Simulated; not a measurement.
# Na2HgO2 (I4/mmm)

Method: DFT PBE, scalar-relativistic, plane waves, PAW.

Settings: cutoff 420 eV, Γ-centred mesh 12×12×12 on the computed 5-atom cell, Gaussian smearing of 0.02 eV; no spin polarisation.

The structure is relaxed at this level of theory with its symmetry kept. Whether it is the stable form of this composition wasn't checked.

```cif
data_structure
_symmetry_space_group_name_H-M 'I4/mmm'
_symmetry_Int_Tables_number 139
_cell_length_a 3.4692
_cell_length_b 3.4692
_cell_length_c 13.4363
_cell_angle_alpha 90.000
_cell_angle_beta 90.000
_cell_angle_gamma 90.000
_cell_volume 161.71
loop_
_atom_site_label
_atom_site_type_symbol
_atom_site_symmetry_multiplicity
_atom_site_Wyckoff_symbol
_atom_site_fract_x
_atom_site_fract_y
_atom_site_fract_z
_atom_site_occupancy
Na1 Na 4 e 0.00000 0.00000 0.32372 1
Hg1 Hg 2 a 0.00000 0.00000 0.00000 1
O1 O 4 e 0.00000 0.00000 0.14831 1
```

| Quantity | Value |
| --- | --- |
| Space group | I4/mmm (No. 139) |
| Volume per atom | 109.1 bohr³ |
| Formation energy from the elements' standard states (Br, Hg as crystals; uncorrected) | -1.081 eV/atom |
| Kohn–Sham band gap | 1.79 eV |
| Löwdin character of the top 1 eV of the valence band | O 2p 91 % |
| Bader charges (e) | Na (2 in the cell) 0.85, Hg (1 in the cell) 0.61, O (2 in the cell) -1.16 |

Spin-orbit coupling is left out, which matters for the bands of heavy elements.

Cost: 1 run of about 0.93 core-minutes, on AMD EPYC 9R45 (Zen 5) (shared hosts).